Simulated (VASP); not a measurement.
# FeS2 (Marcasite) (Pnnm) in VASP: single point with PBEsol+U

Aim: the single point of FeS2 (Marcasite) with PBEsol+U.

All numbers are computed with VASP 6.6.1; they aren't measurements. Logs are shortened: lines on timing, memory, paths and dates and some standing lists are left out, and cuts for length are marked.

### 1 The cell of the first run

The structure is orthorhombic, space group Pnnm (No. 58). Conventional cell: a = 4.445 Å, b = 5.425 Å, c = 3.386 Å, α = 90.00°, β = 90.00°, γ = 90.00°. Fe (site symmetry 2/m) has 6 S at 2.24 to 2.25 Å within 3.0 Å. S (site symmetry m) has 1 S at 2.21 Å and 3 Fe at 2.24 to 2.25 Å within 2.9 Å.

### 2 Single point, PBEsol+U

INCAR

```
SYSTEM = FeS2
PREC = Accurate
ENCUT = 600
EDIFF = 1E-6
ISMEAR = 0
SIGMA = 0.02
LREAL = .FALSE.
LASPH = .TRUE.
NELM = 200
ALGO = Normal
ISIF = 2
LWAVE = .FALSE.
LCHARG = .FALSE.
LMAXMIX = 4
LDAU = .TRUE.
LDAUTYPE = 2
LDAUL = 2 -1
LDAUU = 5.3 0
LDAUJ = 0 0
LDAUPRINT = 1
GGA = PS
NBANDS = 29
GGA_COMPAT = .FALSE.
```

KPOINTS

```
regular mesh
0
G
  5 4 7
  0 0 0
```

POSCAR

```
FeS2
1.0
    4.4446000000      0.0000000000      0.0000000000
    0.0000000000      5.4246000000      0.0000000000
    0.0000000000      0.0000000000      3.3864000000
Fe S
2 4
Direct
    0.0000000000      0.0000000000      0.0000000000
    0.5000000000      0.5000000000      0.5000000000
    0.2004000000      0.3787000000      0.0000000000
    0.7996000000      0.6213000000      0.0000000000
    0.7004000000      0.1213000000      0.5000000000
    0.2996000000      0.8787000000      0.5000000000
```

Potentials or basis: VASP PAW PBE potentials, release 64 (Fe, S).

On the command line:

```bash
cat potpaw_PBE.64/Fe/POTCAR potpaw_PBE.64/S/POTCAR > POTCAR
mpirun -np 1 vasp_std > vasp.out
```

OUTCAR:

```text
SYSTEM = FeS2
   PREC = Accurate
   ENCUT = 600
   EDIFF = 1E-6
   ISMEAR = 0
   LREAL = .FALSE.
   LASPH = .TRUE.
   NELM = 200
   ISIF = 2
   GGA = PS

 ion  position               nearest neighbor table
   1  0.000  0.000  0.000-   3 2.24   4 2.24   5 2.25   6 2.25   5 2.25   6 2.25
   2  0.500  0.500  0.500-   5 2.24   6 2.24   3 2.25   4 2.25   3 2.25   4 2.25
   3  0.200  0.379  0.000-   4 2.21   1 2.24   2 2.25   2 2.25
   4  0.800  0.621  0.000-   3 2.21   1 2.24   2 2.25   2 2.25
   5  0.700  0.121  0.500-   6 2.21   2 2.24   1 2.25   1 2.25
   6  0.300  0.879  0.500-   5 2.21   2 2.24   1 2.25   1 2.25

  LATTYP: Found a simple orthorhombic cell.
 ALAT       =     3.3864000000
 B/A-ratio  =     1.3124852351
 C/A-ratio  =     1.6018781006

  Lattice vectors:

 A1 = (   0.0000000000,   0.0000000000,   3.3864000000)
 A2 = (   4.4446000000,   0.0000000000,   0.0000000000)
 A3 = (   0.0000000000,   5.4246000000,   0.0000000000)

Analysis of symmetry for initial positions (statically):
=====================================================================
 Subroutine PRICEL returns:
 Original cell was already a primitive cell.

 Routine SETGRP: Setting up the symmetry group for a
 simple orthorhombic supercell.

 Subroutine GETGRP returns: Found  8 space group operations
 (whereof  4 operations were pure point group operations)
 out of a pool of  8 trial point group operations.

The static configuration has the point symmetry C_2h.
 The point group associated with its full space group is D_2h.

Analysis of symmetry for dynamics (positions and initial velocities):
=====================================================================
 Subroutine PRICEL returns:
 Original cell was already a primitive cell.

 Routine SETGRP: Setting up the symmetry group for a
 simple orthorhombic supercell.

 Subroutine GETGRP returns: Found  8 space group operations
 (whereof  4 operations were pure point group operations)
 out of a pool of  8 trial point group operations.

The dynamic configuration has the point symmetry C_2h.
 The point group associated with its full space group is D_2h.

 Subroutine INISYM returns: Found  8 space group operations
 (whereof  4 operations are pure point group operations),
 and found     1 'primitive' translations

----------------------------------------------------------------------------------------

                                     Primitive cell

  volume of cell :      81.6467

  direct lattice vectors                    reciprocal lattice vectors
     4.444600000  0.000000000  0.000000000     0.224992125  0.000000000  0.000000000
     0.000000000  5.424600000  0.000000000     0.000000000  0.184345390  0.000000000
     0.000000000  0.000000000  3.386400000     0.000000000  0.000000000  0.295298842

  length of vectors
     4.444600000  5.424600000  3.386400000     0.224992125  0.184345390  0.295298842

  position of ions in fractional coordinates (direct lattice)
     0.000000000  0.000000000  0.000000000
     0.500000000  0.500000000  0.500000000
     0.200400000  0.378700000  0.000000000
     0.799600000  0.621300000  0.000000000
     0.700400000  0.121300000  0.500000000
     0.299600000  0.878700000  0.500000000

  ion indices of the primitive-cell ions
   primitive index   ion index
                 1           1
                 2           2
                 3           3
                 4           4
                 5           5
                 6           6

----------------------------------------------------------------------------------------

[... 102 lines left out ...]
   LEPSILON=     F    determine dielectric tensor
   LRPA    =     F    only Hartree local field effects (RPA)
 non-spin polarized calculation
 Gauss-broadening in eV      SIGMA  =   0.02
  energy-cutoff  :      600.00
  volume of cell :       81.65
 maximum number of plane-waves:      2750
 NGX is ok and might be reduce to    36
   NGX = 17   NGY = 21   NGZ = 13

atom =   1  type =  1  l = 2

 onsite density matrix

spin component  1

  0.6683  0.0000  0.1750  0.0000  0.1862
  0.0000  0.7745  0.0000  0.1987  0.0000
  0.1750  0.0000  0.7949  0.0000 -0.1497
  0.0000  0.1987  0.0000  0.4149  0.0000
  0.1862  0.0000 -0.1497  0.0000  0.6783

spin component  2

  0.6683  0.0000  0.1750  0.0000  0.1862
  0.0000  0.7745  0.0000  0.1987  0.0000
  0.1750  0.0000  0.7949  0.0000 -0.1497
  0.0000  0.1987  0.0000  0.4149  0.0000
  0.1862  0.0000 -0.1497  0.0000  0.6783

 occupancies and eigenvectors

  o =  0.3267  v =  0.0000  0.4056 -0.0000 -0.9141 -0.0000  0.0000  0.0000  0.0000  0.0000  0.0000      0.0000  0.0000  0.0000  0.0000  0.0000  0.0000  0.0000  0.0000  0.0000  0.0000
  o =  0.3267  v =  0.0000  0.0000  0.0000  0.0000  0.0000  0.0000  0.4056 -0.0000 -0.9141 -0.0000      0.0000  0.0000  0.0000  0.0000  0.0000  0.0000  0.0000  0.0000  0.0000  0.0000
  o =  0.3642  v =  0.0000  0.0000  0.0000  0.0000  0.0000  0.6418 -0.0000 -0.4711  0.0000 -0.6051      0.0000  0.0000  0.0000  0.0000  0.0000  0.0000  0.0000  0.0000  0.0000  0.0000
  o =  0.3642  v =  0.6418 -0.0000 -0.4711  0.0000 -0.6051  0.0000  0.0000  0.0000  0.0000  0.0000      0.0000  0.0000  0.0000  0.0000  0.0000  0.0000  0.0000  0.0000  0.0000  0.0000
  o =  0.8568  v =  0.6019  0.0000 -0.1795  0.0000  0.7782  0.0000  0.0000  0.0000  0.0000  0.0000      0.0000  0.0000  0.0000  0.0000  0.0000  0.0000  0.0000  0.0000  0.0000  0.0000
  o =  0.8568  v =  0.0000  0.0000  0.0000  0.0000  0.0000  0.6019  0.0000 -0.1795  0.0000  0.7782      0.0000  0.0000  0.0000  0.0000  0.0000  0.0000  0.0000  0.0000  0.0000  0.0000
  o =  0.8627  v =  0.0000 -0.9141 -0.0000 -0.4056  0.0000  0.0000  0.0000  0.0000  0.0000  0.0000      0.0000  0.0000  0.0000  0.0000  0.0000  0.0000  0.0000  0.0000  0.0000  0.0000
  o =  0.8627  v =  0.0000  0.0000  0.0000  0.0000  0.0000  0.0000 -0.9141 -0.0000 -0.4056  0.0000      0.0000  0.0000  0.0000  0.0000  0.0000  0.0000  0.0000  0.0000  0.0000  0.0000
  o =  0.9203  v =  0.4752  0.0000  0.8636  0.0000 -0.1683  0.0000  0.0000  0.0000  0.0000  0.0000      0.0000  0.0000  0.0000  0.0000  0.0000  0.0000  0.0000  0.0000  0.0000  0.0000
  o =  0.9203  v =  0.0000  0.0000  0.0000  0.0000  0.0000  0.4752  0.0000  0.8636  0.0000 -0.1683      0.0000  0.0000  0.0000  0.0000  0.0000  0.0000  0.0000  0.0000  0.0000  0.0000

atom =   2  type =  1  l = 2

 onsite density matrix

spin component  1

  0.6683  0.0000 -0.1750  0.0000 -0.1862
  0.0000  0.7745  0.0000 -0.1987  0.0000
 -0.1750  0.0000  0.7949  0.0000 -0.1497
  0.0000 -0.1987  0.0000  0.4149  0.0000
 -0.1862  0.0000 -0.1497  0.0000  0.6783

spin component  2

  0.6683  0.0000 -0.1750  0.0000 -0.1862
  0.0000  0.7745  0.0000 -0.1987  0.0000
 -0.1750  0.0000  0.7949  0.0000 -0.1497
  0.0000 -0.1987  0.0000  0.4149  0.0000
 -0.1862  0.0000 -0.1497  0.0000  0.6783

 occupancies and eigenvectors

  o =  0.3267  v =  0.0000 -0.4056  0.0000 -0.9141  0.0000  0.0000  0.0000  0.0000  0.0000  0.0000      0.0000  0.0000  0.0000  0.0000  0.0000  0.0000  0.0000  0.0000  0.0000  0.0000
  o =  0.3267  v =  0.0000  0.0000  0.0000  0.0000  0.0000  0.0000 -0.4056  0.0000 -0.9141  0.0000      0.0000  0.0000  0.0000  0.0000  0.0000  0.0000  0.0000  0.0000  0.0000  0.0000
  o =  0.3642  v =  0.0000  0.0000  0.0000  0.0000  0.0000  0.6418  0.0000  0.4711  0.0000  0.6051      0.0000  0.0000  0.0000  0.0000  0.0000  0.0000  0.0000  0.0000  0.0000  0.0000
  o =  0.3642  v =  0.6418  0.0000  0.4711  0.0000  0.6051  0.0000  0.0000  0.0000  0.0000  0.0000      0.0000  0.0000  0.0000  0.0000  0.0000  0.0000  0.0000  0.0000  0.0000  0.0000
  o =  0.8568  v = -0.6019 -0.0000 -0.1795  0.0000  0.7782  0.0000  0.0000  0.0000  0.0000  0.0000      0.0000  0.0000  0.0000  0.0000  0.0000  0.0000  0.0000  0.0000  0.0000  0.0000
  o =  0.8568  v =  0.0000  0.0000  0.0000  0.0000  0.0000 -0.6019 -0.0000 -0.1795  0.0000  0.7782      0.0000  0.0000  0.0000  0.0000  0.0000  0.0000  0.0000  0.0000  0.0000  0.0000
  o =  0.8627  v =  0.0000  0.0000  0.0000  0.0000  0.0000  0.0000 -0.9141  0.0000  0.4056 -0.0000      0.0000  0.0000  0.0000  0.0000  0.0000  0.0000  0.0000  0.0000  0.0000  0.0000
  o =  0.8627  v =  0.0000 -0.9141  0.0000  0.4056 -0.0000  0.0000  0.0000  0.0000  0.0000  0.0000      0.0000  0.0000  0.0000  0.0000  0.0000  0.0000  0.0000  0.0000  0.0000  0.0000
  o =  0.9203  v =  0.4752  0.0000 -0.8636 -0.0000  0.1683  0.0000  0.0000  0.0000  0.0000  0.0000      0.0000  0.0000  0.0000  0.0000  0.0000  0.0000  0.0000  0.0000  0.0000  0.0000
  o =  0.9203  v =  0.0000  0.0000  0.0000  0.0000  0.0000  0.4752  0.0000 -0.8636 -0.0000  0.1683      0.0000  0.0000  0.0000  0.0000  0.0000  0.0000  0.0000  0.0000  0.0000  0.0000

 number of electron      39.9999998 magnetization

 Free energy of the ion-electron system (eV)
  ---------------------------------------------------
  ext. energy  EPLUGINS =         0.00000000
  ---------------------------------------------------
  free energy    TOTEN  =       -29.94650210 eV

  energy without entropy =      -29.94650210  energy(sigma->0) =      -29.94650210

 E-fermi :   7.3873     XC(G=0): -11.8321

 val. band max:        7.2633564077   @ k =   0.4000   0.0000   0.0000
 cond. band min:       8.7010890238   @ k =   0.0000   0.2500   0.0000
 fundamental gap:      1.4377326161
 Fermi energy:         7.3873267437

 k-point     1 :       0.0000    0.0000    0.0000
  band No.  band energies     occupation
      1      -9.1547      2.00000
      2      -6.8653      2.00000
      3      -4.7670      2.00000
      4      -4.0521      2.00000
      5      -0.1730      2.00000
      6       1.5346      2.00000
[... 757 lines left out ...]
     28      14.6676      0.00000
     29      15.3190      0.00000

 [... further k-points ...]
[... 5 lines left out ...]
  --------------------------------------------------------------------------------------
  -------------------------------------------------------------------------------------
  Total       -1.3063485     -0.5464784      0.8833067      0.0000000      0.0000000      0.0000000
  in kB      -25.6348608    -10.7237068     17.3333881      0.0000000      0.0000000      0.0000000
  external PRESSURE =      -6.3417265 kB  Pullay stress =       0.0000000 kB

 VOLUME and BASIS-vectors are now :
 -----------------------------------------------------------------------------
  energy-cutoff  :      600.00
  volume of cell :       81.65
      direct lattice vectors                 reciprocal lattice vectors
     4.444600000  0.000000000  0.000000000     0.224992125  0.000000000  0.000000000
     0.000000000  5.424600000  0.000000000     0.000000000  0.184345390  0.000000000
     0.000000000  0.000000000  3.386400000     0.000000000  0.000000000  0.295298842

 POSITION                                       TOTAL-FORCE (eV/Angst)
 -----------------------------------------------------------------------------------
      0.00000      0.00000      0.00000        -0.000000      0.000000      0.000000
      2.22230      2.71230      1.69320        -0.000000      0.000000      0.000000
      0.89070      2.05430      0.00000        -0.678203      0.358323      0.000000
      3.55390      3.37030      0.00000         0.678203     -0.358323     -0.000000
      3.11300      0.65800      1.69320        -0.678203     -0.358323      0.000000
      1.33160      4.76660      1.69320         0.678203      0.358323     -0.000000
 -----------------------------------------------------------------------------------
    total drift:                                0.000000      0.000000      0.000000

  FREE ENERGIE OF THE ION-ELECTRON SYSTEM (eV)
  ---------------------------------------------------
  free  energy   TOTEN  =       -29.9465020998 eV

  energy  without entropy=      -29.9465020998  energy(sigma->0) =      -29.94650210
```

Wall time 2.7 min (1 thread of AMD EPYC 9R45 (Zen 5), shared host); peak memory 0.22 GiB.

What came out:

| Item | Value |
| --- | --- |
| Free energy | -29.9465 eV |
| Pressure | -0.6 GPa |
| Largest force | 0.767 eV/Å |
| Band gap on the k mesh | 1.44 eV, indirect (least direct gap 2.08 eV) |

Forces in eV/Å, atoms in the order of the input:
```
Fe   0.000  0.000  0.000
Fe   0.000  0.000  0.000
S   -0.678  0.358  0.000
S    0.678 -0.358  0.000
S   -0.678 -0.358  0.000
S    0.678  0.358  0.000
```

Stress tensor (GPa, compression positive):
```
-2.56  0.00  0.00
 0.00 -1.07  0.00
 0.00  0.00  1.73
```

Levels at points of the mesh, in eV from the valence-band top:
| k point | band 18 | band 19 | band 20 | band 21 | band 22 | band 23 |
| --- | --- | --- | --- | --- | --- | --- |
| (0.00, 0.00, 0.00) | -1.42 | -1.16 | -0.91 | 1.62 | 2.13 | 3.21 |
| (0.00, 0.50, 0.00) | -1.50 | -1.03 | -1.03 | 1.48 | 1.48 | 3.01 |

Eigenvalues of the final occupation matrices:
| site | spin | trace | eigenvalues |
| --- | --- | --- | --- |
| site 1 d | 1 | 3.33 | 0.33 0.36 0.86 0.86 0.92 |
| site 1 d | 2 | 3.33 | 0.33 0.36 0.86 0.86 0.92 |
| site 2 d | 1 | 3.33 | 0.33 0.36 0.86 0.86 0.92 |
| site 2 d | 2 | 3.33 | 0.33 0.36 0.86 0.86 0.92 |

Caveat: the PAW data sets were made with another functional, which shifts forces and pressure a little.
